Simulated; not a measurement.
# InGaAs2 (P-4m2): reference runs

How does InGaAs2 come out in PBE? The cell is run as given and disturbed.

Everything below comes from runs of the program. Logs are shortened: lines on timing, memory, paths and dates and some standing lists are left out, and cuts for length are marked.

### Step 1. Starting point

The structure is tetragonal, space group P-4m2 (No. 115). Conventional cell: a = 4.225 Å, b = 4.225 Å, c = 5.962 Å, α = 90.00°, β = 90.00°, γ = 90.00°. In (site symmetry -4m2) has 4 As at 2.65 Å as nearest neighbours. As (site symmetry 2mm) is surrounded by 2 Ga at 2.52 Å and 2 In at 2.65 Å. Ga (site symmetry -4m2) has 4 As at 2.52 Å as nearest neighbours.

The cell comes from a database or a generator and needn't be the stable form of this composition.

### Step 2. Single point, PBE

Input file input.yaml:

```yaml
crystal:
  lattice:
    - [4.2250012014, 0.0, 0.0]
    - [0.0, 4.2250012014, 0.0]
    - [0.0, 0.0, 5.962148]
  atoms:
    - { symbol: In, position: [0.0, 0.0, 0.5] }
    - { symbol: As, position: [0.0, 0.5, 0.231525] }
    - { symbol: As, position: [0.5, 0.0, 0.768475] }
    - { symbol: Ga, position: [0.5, 0.5, 0.0] }
hamiltonian:
  xc: pbe
  pseudopotentials: { kind: paw }
kpoints:
  mp_grid: { grid: [6, 6, 5] }
scf:
  occupations: { method: fermi_dirac, width: 0.05 }
output:
  forces: true
  stress: true
  eigenvalues: true
```

Potentials or basis: built-in PAW.

On the command line:

```console
dft run input.yaml --threads 2 --pin off --max-ram 5120MiB --backend cpu --events-out ev --progress --plain --runs-dir out
```

Standard output:

```text
Warning: RAYON_NUM_THREADS=2 ignored (pool sized by the plan → 2); use --threads N
Engine: dft, x86_64-unknown-linux-gnu
Pseudopotentials: kind: paw
Pseudopotential: In, paw, valence charge 13, recommended cutoff 420 eV (normal), In.paw
Pseudopotential: As, paw, valence charge 15, recommended cutoff 420 eV (normal), As.paw
Pseudopotential: Ga, paw, valence charge 13, recommended cutoff 420 eV (normal), Ga.paw
Functional definition: PBE
  parameter kappa = 0.804
  parameter beta = 0.06672455060314922
  exchange = pbe_x(kappa = kappa, mu = beta*pi^2/3)
  correlation = pbe_c(beta = beta)
Crystal: 4 atoms, lattice volume = 106.428 Å³
Basis set: ecut = 420 eV, 2071 PW (Γ), exchange–correlation on 60×60×80 points (8 copies of the dense FFT grid, shifted against one another)
Bands: 34, of which v1, the nominal top of the filled ones, is band 28 counted from 1 (27 counted from 0)
Symmetry: 8 space group operations
Space group: P-4m2 (ITA 115), of the structure as read, at distance tolerance 4.7e-5 Å
k-points: 30 of 180 (time reversal used)
Non-local potential: In, projectors of the file, l = 0: 2, l = 1: 2, l = 2: 2, l = 3: 2
Non-local potential: As, projectors of the file, l = 0: 2, l = 1: 2, l = 2: 3, l = 3: 1
Non-local potential: Ga, projectors of the file, l = 0: 2, l = 1: 2, l = 2: 3, l = 3: 1
PAW form: soft (Blöchl's): semilocal exchange-correlation on the pseudo side does not see the compensation charge
PAW one-centre angular grid: In, 590 points (default); XC on 64 Gauss nodes
PAW one-centre angular grid: As, 590 points (default); XC on 64 Gauss nodes
PAW one-centre angular grid: Ga, 590 points (default); XC on 64 Gauss nodes
Initial density: superposition of atomic densities (neutral atoms: chi_scale 0, normalization atom), corrected by the library's trained network
Initial wavefunctions: pseudopotential atomic-orbital guess
Functional: x = pbe(κ = 0.804, μ = 0.2195149727645171), c = pbe(β = 0.06672455060314922)
SCF iter   1: F=—  HF=-19094.239230 eV  |F-HF|=—  |Δ(HF+E_count)|=         —  Δρ=2.01e-3  dr2=9.37e-3  ethr=1.77e-3  ⟨swp⟩=6.3  Hψ=4048  notcnv=0
preconditioner: auto → Resta (q_TF=auto, 2.451 Å⁻¹)  ε∞=3.4  [insulator: Δε(μ)=0.745 eV  Ē_g=14.084 eV  σ=0.050 eV  W_gap=0.66  n_scr=28 (ndim 8)  ℏωp=21.6 eV  f_vac=0.112  D(μ)=0.17/eV (n_scr^D=0)  ε∞_Penn≈3.4]
SCF iter   2: F=—  HF=-19094.235119 eV  |F-HF|=—  |Δ(HF+E_count)|=   4.11e-3  Δρ=1.06e-3  dr2=1.86e-3  ethr=1.67e-5  ⟨swp⟩=2.0  Hψ=1668  notcnv=0
SCF iter   3: F=—  HF=-19094.234901 eV  |F-HF|=—  |Δ(HF+E_count)|=   2.18e-4  Δρ=4.35e-4  dr2=2.63e-4  ethr=3.32e-6  ⟨swp⟩=2.0  Hψ=1511  notcnv=0  defer=2
SCF iter   4: F=—  HF=-19094.234862 eV  |F-HF|=—  |Δ(HF+E_count)|=   3.87e-5  Δρ=2.01e-4  dr2=6.70e-5  ethr=4.70e-7  ⟨swp⟩=2.0  Hψ=1506  notcnv=0  defer=2
SCF iter   5: F=—  HF=-19094.234910 eV  |F-HF|=—  |Δ(HF+E_count)|=   4.82e-5  Δρ=8.71e-5  dr2=1.37e-5  ethr=1.20e-7  ⟨swp⟩=2.6  Hψ=1414  notcnv=0  defer=2
SCF iter   6: F=—  HF=-19094.234929 eV  |F-HF|=—  |Δ(HF+E_count)|=   1.86e-5  Δρ=2.56e-5  dr2=7.76e-7  ethr=2.44e-8  ⟨swp⟩=2.0  Hψ=1511  notcnv=0  defer=2
SCF iter   7: F=—  HF=-19094.234930 eV  |F-HF|=—  |Δ(HF+E_count)|=   9.61e-7  Δρ=1.13e-5  dr2=1.12e-7  ethr=1.39e-9  ⟨swp⟩=2.0  Hψ=1811  notcnv=0  defer=2
SCF iter   8: F=-19094.234930 eV  HF=-19094.234930 eV  |F-HF|=8.45e-9  |Δ(HF+E_count)|=   2.24e-7  Δρ=2.64e-6  dr2=7.48e-9  ethr=1.79e-10  ⟨swp⟩=8.0  Hψ=4558  notcnv=0
SCF 1 converged in 8 iterations: F = -19094.234930 eV  dr2 = 7.48e-9
SCF converged after 8 iterations
Free energy (F): -19094.234930 eV
Harris-Foulkes:  -19094.234930 eV  (|F-HF|=8.45e-9)
Internal energy: -19094.233524 eV  (E = F + TS)
E sigma→0 (E₀):  -19094.234227 eV
Entropy (-TS):   -0.001406 eV (-0.352 meV/atom)
Fermi energy:    7.310703 eV
--- Per-component energies (eV) ---
  E_band       = -660.691436
  E_kinetic    = 563.413883
  E_local      = -7391.189198  (includes V_loc(G=0)·N_el)
  E_nonlocal   = -549.090730
  E_hartree    = 3641.364457
  E_xc         = -441.579486
  E_vxc        = -314.167279  (∫ρ·V_xc dr)
  E_paw        = -9815.212990  (= ΣΔE_a)
  E_vpaw       = -252.382361  (= ΣTr[D̂ρ^β])
  E_aug_tail   = -0.000060  (compensation charges beyond the density's cutoff)
  E_ewald      = -5101.939401
  E_smearing   = -0.001406  (= −TS)
  E_closure    = 0.000000  (closes the sum)
  Σ components = -19094.234930   (vs F -19094.234930, Δ=0.00e0)
--- Forces (eV/Å), atoms counted from 1 ---
  atom   1  In     0.00000000     0.00000000     0.00000000
  atom   2  As    -0.00000000     0.00000000    -0.05852238
  atom   3  As    -0.00000000     0.00000000     0.05852238
  atom   4  Ga     0.00000000     0.00000000     0.00000000
  max |Σ_I F_I| component: 6.25e-17 eV/Å
--- Stress (GPa, compression-positive) ---
       -0.106851       0.000000      -0.000000
        0.000000      -0.106851       0.000000
       -0.000000       0.000000       0.180537
  P = ⅓ Tr σ = -0.0111 GPa (-0.111 kbar)
--- Band table (eV; the first three rows and the last of 30) ---
  k-point 0: bands = ["-27.7482", "-27.7482", "-27.7464", "-27.7463", "-27.7394", "-27.7394", "-27.7346", "-27.7340", "-27.7339", "-27.7338", "-7.5132", "-7.4596", "-7.4596", "-7.4322", "-7.3994", "-7.1046", "-6.9848", "-6.9848", "-6.9263", "-6.9109", "-4.6458", "-2.6273", "1.2163", "4.8940", "4.8940", "6.9147", "7.1751", "7.2771", "7.2771", "8.8979", "9.1068", "11.0830", "11.0830", "11.0881"]
  k-point 1: bands = ["-27.7482", "-27.7482", "-27.7464", "-27.7463", "-27.7394", "-27.7394", "-27.7345", "-27.7340", "-27.7339", "-27.7338", "-7.5116", "-7.4592", "-7.4592", "-7.4320", "-7.3994", "-7.1107", "-6.9856", "-6.9856", "-6.9254", "-6.9109", "-4.5149", "-2.9259", "1.6739", "5.0326", "5.0326", "5.5313", "6.9221", "6.9221", "8.4682", "8.8619", "9.5123", "10.6699", "11.6057", "11.6057"]
  k-point 2: bands = ["-27.7482", "-27.7482", "-27.7464", "-27.7463", "-27.7394", "-27.7394", "-27.7345", "-27.7341", "-27.7340", "-27.7338", "-7.5089", "-7.4586", "-7.4586", "-7.4317", "-7.3994", "-7.1203", "-6.9868", "-6.9868", "-6.9240", "-6.9110", "-4.1560", "-3.5094", "2.7430", "4.0809", "5.3936", "5.3936", "6.2796", "6.2796", "9.0243", "9.3205", "10.0640", "10.3126", "12.7712", "12.7712"]
  k-point 29: bands = ["-27.7489", "-27.7480", "-27.7456", "-27.7456", "-27.7398", "-27.7393", "-27.7346", "-27.7346", "-27.7333", "-27.7333", "-7.5038", "-7.5038", "-7.4341", "-7.4205", "-7.4123", "-7.0727", "-7.0727", "-6.9480", "-6.9461", "-6.8992", "-2.6060", "-2.6060", "0.8113", "1.8455", "4.3140", "4.3701", "4.4673", "4.4673", "11.0127", "11.0127", "11.0133", "11.0628", "13.0868", "13.0868"]
```

It took 2.3 s on 2 threads of INTEL XEON PLATINUM 8581C at 2.30GHz (Emerald Rapids), shared host; peak memory 0.46 GiB.

Results:

```yaml
Free_energy: -19094.2349 eV
Pressure: 0.0 GPa
Largest_force: 0.059 eV/Å
Band_gap_on_the_k_mesh: none (metal or under the smearing width)
```

Forces in eV/Å, atoms in the order of the input:
```
In   0.000  0.000  0.000
As   0.000  0.000 -0.059
As   0.000  0.000  0.059
Ga   0.000  0.000  0.000
```

Stress tensor (GPa, compression positive):
```
-0.11  0.00  0.00
 0.00 -0.11  0.00
 0.00  0.00  0.18
```

### Step 3. Single point, PBE (atoms moved at random, drawn with an rms of 0.05 Å)

Input file input.yaml:

```yaml
crystal:
  lattice:
    - [4.2250012014, 0.0, 0.0]
    - [0.0, 4.2250012014, 0.0]
    - [0.0, 0.0, 5.962148]
  atoms:
    - { symbol: In, position: [0.00126, 0.008592, 0.498847] }
    - { symbol: As, position: [0.011133, 0.508547, 0.227263] }
    - { symbol: As, position: [0.5047, -0.001912, 0.763948] }
    - { symbol: Ga, position: [0.502854, 0.485179, -0.007577] }
hamiltonian:
  xc: pbe
  pseudopotentials: { kind: paw }
kpoints:
  mp_grid: { grid: [6, 6, 5] }
scf:
  occupations: { method: fermi_dirac, width: 0.05 }
output:
  forces: true
  stress: true
  eigenvalues: true
```

Potentials or basis: built-in PAW.

On the command line:

```console
dft run input.yaml --threads 2 --pin off --max-ram 5120MiB --backend cpu --events-out ev --progress --plain --runs-dir out
```

It took 6.5 s on 2 threads of INTEL XEON PLATINUM 8581C at 2.30GHz (Emerald Rapids), shared host; peak memory 0.58 GiB.

It converged, with:

```yaml
Free_energy: -19094.2141 eV
Pressure: 0.0 GPa
Largest_force: 0.493 eV/Å
Band_gap_on_the_k_mesh: none (metal or under the smearing width)
```

Forces in eV/Å, atoms in the order of the input:
```
In   0.122  0.041 -0.224
As  -0.245 -0.103 -0.066
As  -0.091 -0.308  0.046
Ga   0.214  0.370  0.244
```

Stress tensor (GPa, compression positive):
```
-0.02 -0.02 -0.42
-0.02 -0.08  0.40
-0.42  0.40  0.22
```

Levels at points of the mesh, in eV from the Fermi level:
```csv
k point,band 25,band 26,band 27,band 28,band 29,band 30,band 31,band 32
"(0.00, 0.00, 0.00)",-2.41,-0.41,-0.20,-0.05,0.00,1.56,1.78,3.71
"(0.00, -0.50, 0.00)",-3.01,-2.79,-1.33,-0.93,1.98,2.86,4.79,4.85
"(-0.50, 0.00, 0.00)",-3.02,-2.78,-1.47,-0.81,1.86,2.94,4.80,4.93
"(-0.50, -0.50, 0.00)",-2.51,-2.38,-2.31,-2.20,1.44,1.58,1.70,1.97
```
